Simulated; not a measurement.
Crystal: HgS.

```
Hg S
1.0
     0.00000    2.79076    2.79076
     2.79076    0.00000    2.79076
     2.79076    2.79076    0.00000
Hg S
1 1
Direct
  0.00000 0.00000 0.00000
  0.50000 0.50000 0.50000
```

Measurements of this composition are mostly on another form, of space group No. 152.

Below is the output of the program for this cell. Logs are shortened: lines on timing, memory, paths and dates and some standing lists are left out, and cuts for length are marked.

```text
Warning: RAYON_NUM_THREADS=2 ignored (pool sized by the plan → 2); use --threads N
scf.n_extra_bands = 6 over 13 filled bands (N_el = 26.0): the run solves 19 bands
Engine: dft, aarch64-unknown-linux-gnu
Pseudopotentials: kind: paw
Pseudopotential: Hg, paw, valence charge 20, recommended cutoff 500 eV (meta_gga), Hg.paw
Pseudopotential: S, paw, valence charge 6, recommended cutoff 500 eV (meta_gga), S.paw
Functional definition: r2SCAN
  parameter k0 = 0.174
  parameter k1 = 0.065
  parameter a1 = 4.9479
  exchange = r2scan_x(k0 = k0, k1 = k1, a1 = a1)
  correlation = r2scan_c
Crystal: 2 atoms, lattice volume = 43.471 Å³
Basis set: ecut = 500 eV, 1067 PW (Γ), exchange–correlation on 120×120×120 points (64 copies of the dense FFT grid, shifted against one another)
Bands: 19, of which v1, the nominal top of the filled ones, is band 13 counted from 1 (12 counted from 0)
Symmetry: 48 space group operations
Space group: Fm-3m (ITA 225), of the structure as read, at distance tolerance 3.5e-5 Å
k-points: 29 of 512
Non-local potential: Hg, projectors of the file, l = 0: 3, l = 1: 2, l = 2: 2, l = 3: 1
Non-local potential: S, projectors of the file, l = 0: 2, l = 1: 2, l = 2: 2
PAW form: soft (Blöchl's): semilocal exchange-correlation on the pseudo side does not see the compensation charge
PAW frozen core: Hg, regenerated for the run's functional (the file was generated under x = pbe(κ = 0.804, μ = 0.2195149727645171), c = pbe(β = 0.06672455060314922))
PAW frozen core: S, regenerated for the run's functional (the file was generated under x = pbe(κ = 0.804, μ = 0.2195149727645171), c = pbe(β = 0.06672455060314922))
PAW one-centre angular grid: Hg, 590 points (default); XC on 160 Gauss nodes
PAW one-centre angular grid: S, 302 points (default); XC on 160 Gauss nodes
Initial density: superposition of atomic densities (neutral atoms: chi_scale 0, normalization atom), corrected by the library's trained network
Initial wavefunctions: pseudopotential atomic-orbital guess
Functional: x = r2scan, c = r2scan; τ floored in thin density (d = 2e-4 eV/Å³)
SCF iter   1: F=—  HF=-14733.754684 eV  |F-HF|=—  |Δ(HF+E_count)|=         —  Δρ=7.87e-3  dr2=2.03e-2  dr2_τ=1.98e-2  ethr=1.77e-3  ⟨swp⟩=5.4  Hψ=2638  notcnv=0  defer=1
preconditioner: auto → LDOS  [metal: Δε(μ)=0.068 eV  Ē_g=13.998 eV  σ=0.050 eV  W_gap=0.33  n_scr=14 (ndim 8)  ℏωp=23.9 eV  f_vac=0.010  D(μ)=1.19/eV (n_scr^D=8)  β→1.0]
SCF iter   2: F=—  HF=-14733.756985 eV  |F-HF|=—  |Δ(HF+E_count)|=   2.30e-3  Δρ=1.70e-3  dr2=7.76e-4  dr2_τ=5.04e-4  ethr=7.81e-5  ⟨swp⟩=2.3  Hψ=1175  notcnv=0  defer=45
preconditioner: auto → Kerker (q_TF=auto, 2.504 Å⁻¹)  [metal: Δε(μ)=0.075 eV  Ē_g=13.922 eV  σ=0.050 eV  W_gap=0.36  n_scr=14 (ndim 8)  ℏωp=23.9 eV  f_vac=0.009  D(μ)=1.18/eV (n_scr^D=8)  β→0.5]
SCF iter   3: F=—  HF=-14733.756798 eV  |F-HF|=—  |Δ(HF+E_count)|=   1.87e-4  Δρ=5.21e-4  dr2=9.47e-5  dr2_τ=9.84e-6  ethr=2.98e-6  ⟨swp⟩=2.5  Hψ=867  notcnv=0  defer=45
SCF iter   4: F=—  HF=-14733.756770 eV  |F-HF|=—  |Δ(HF+E_count)|=   2.80e-5  Δρ=1.27e-4  dr2=5.73e-6  dr2_τ=3.34e-7  ethr=3.64e-7  ⟨swp⟩=2.6  Hψ=697  notcnv=0  defer=45
SCF iter   5: F=—  HF=-14733.756771 eV  |F-HF|=—  |Δ(HF+E_count)|=   1.30e-6  Δρ=2.49e-5  dr2=2.43e-7  dr2_τ=1.75e-8  ethr=2.20e-8  ⟨swp⟩=2.9  Hψ=886  notcnv=0  defer=45
SCF iter   6: F=-14733.756772 eV  HF=-14733.756772 eV  |F-HF|=4.93e-9  |Δ(HF+E_count)|=   1.57e-7  Δρ=5.28e-6  dr2=1.36e-8  dr2_τ=8.51e-10  ethr=3.85e-10  ⟨swp⟩=8.4  Hψ=2525  notcnv=0
SCF 1 converged in 6 iterations: F = -14733.756772 eV  dr2 = 1.36e-8
  greatest PAW one-centre occupation: 1.001 electrons in one spin orbital (limit 2), on the Hg atom at site 0 (counted from 0), in its partial waves of l = 0
NSCF: frozen V_eff on 142 k-points
SCF converged after 6 iterations
Free energy (F): -14733.756772 eV
Harris-Foulkes:  -14733.756772 eV  (|F-HF|=4.93e-9)
Internal energy: -14733.747671 eV  (E = F + TS)
E sigma→0 (E₀):  -14733.752222 eV
Entropy (-TS):   -0.009100 eV (-4.550 meV/atom)
Fermi energy:    10.012694 eV
--- Per-component energies (eV) ---
  E_band       = -462.760536
  E_kinetic    = 707.258614
  E_local      = -3047.964121  (includes V_loc(G=0)·N_el)
  E_nonlocal   = 104.319665
  E_hartree    = 1298.012981
  E_xc         = -298.121464
  E_vxc        = -381.340748  (∫ρ·V_xc dr)
  E_paw        = -10581.046059  (= ΣΔE_a)
  E_vpaw       = -465.104268  (= ΣTr[D̂ρ^β])
  E_aug_tail   = 0.000393  (compensation charges beyond the density's cutoff)
  E_vtau       = 24.046708  (kinetic-family band-sum trace: ∫τ·v_τ [+ j·A + Jᵃ·Aᵃ] dr)
  E_ewald      = -2915.948986
  E_core_change = -0.258694  (= ΣΔE_core)
  E_smearing   = -0.009100  (= −TS)
  E_closure    = -0.000000  (closes the sum)
  Σ components = -14733.756772   (vs F -14733.756772, Δ=0.00e0)
--- Forces (eV/Å), atoms counted from 1 ---
  atom   1  Hg    -0.00000000    -0.00000000    -0.00000000
  atom   2  S      0.00000000    -0.00000000    -0.00000000
  max |Σ_I F_I| component: 5.13e-30 eV/Å
--- Stress (GPa, compression-positive) ---
       -2.534076       0.000000      -0.000000
        0.000000      -2.534076      -0.000000
        0.000000      -0.000000      -2.534076
  P = ⅓ Tr σ = -2.5341 GPa (-25.341 kbar)
--- Band table (eV; the first three rows and the last of 29) ---
  k-point 0: bands = ["-106.3908", "-54.2545", "-54.2545", "-54.2545", "-3.6615", "3.5991", "3.5991", "3.5991", "3.6055", "3.6055", "8.7285", "8.7285", "8.7285", "9.4951", "20.0652", "20.0652", "20.0652", "21.3028", "21.6579"]
  k-point 1: bands = ["-106.3908", "-54.2548", "-54.2545", "-54.2545", "-3.5274", "3.5045", "3.5045", "3.5614", "3.6443", "3.6443", "7.3434", "8.9233", "8.9233", "10.9500", "18.4312", "19.4478", "19.4478", "20.9311", "20.9311"]
  k-point 2: bands = ["-106.3908", "-54.2554", "-54.2546", "-54.2546", "-3.1685", "3.2839", "3.2839", "3.3887", "3.7537", "3.7537", "5.9789", "9.3969", "9.3969", "12.5142", "16.5508", "17.8203", "17.8203", "21.0494", "21.3641"]
  k-point 28: bands = ["-106.3908", "-54.2557", "-54.2557", "-54.2552", "-2.5940", "3.2158", "3.5455", "3.5455", "4.0167", "4.4478", "6.4397", "6.7140", "6.7140", "12.3795", "16.8772", "17.8592", "17.8592", "23.1774", "23.1774"]
```

Task: Write the input and the command behind it.

Result: Band structure with r2SCAN, no spin polarisation. The files as run (others can give the same):

input.yaml
```yaml
crystal:
  lattice:
    - [0.0, 2.790765, 2.790765]
    - [2.790765, 0.0, 2.790765]
    - [2.790765, 2.790765, 0.0]
  atoms:
    - { symbol: Hg, position: [0.0, 0.0, 0.0] }
    - { symbol: S, position: [0.5, 0.5, 0.5] }
hamiltonian:
  xc: r2scan
  pseudopotentials: { kind: paw }
kpoints:
  mp_grid: { grid: [8, 8, 8] }
  band_path:
    path:
      - [[0.0, 0.0, 0.0], [0.5, 0.0, 0.5], [0.5, 0.25, 0.75], [0.375, 0.375, 0.75], [0.0, 0.0, 0.0], [0.5, 0.5, 0.5], [0.625, 0.25, 0.625], [0.5, 0.25, 0.75], [0.5, 0.5, 0.5], [0.375, 0.375, 0.75]]
      - [[0.625, 0.25, 0.625], [0.5, 0.0, 0.5]]
    npoints: 14
scf:
  occupations: { method: fermi_dirac, width: 0.05 }
  n_extra_bands: 6
output:
  forces: true
  stress: true
  eigenvalues: true
  fatbands: true
```

Potentials or basis: built-in PAW.
Command:
```bash
$ dft run input.yaml --threads 2 --pin off --max-ram 5632MiB --backend cpu --events-out ev --progress --plain --runs-dir out
```

Caveat: spin-orbit coupling is left out, which moves the levels of the heavy elements; the PAW data sets come from PBE, with cores solved anew for the run's functional, which leaves a small shift of forces and pressure.

The r2SCAN band structure behind this (2 atoms in its input) took 4.2 s of wall time on 2 threads of Arm Neoverse V2, with a peak memory of 0.41 GiB. The host was shared, so the time is rough. The program was a development build.
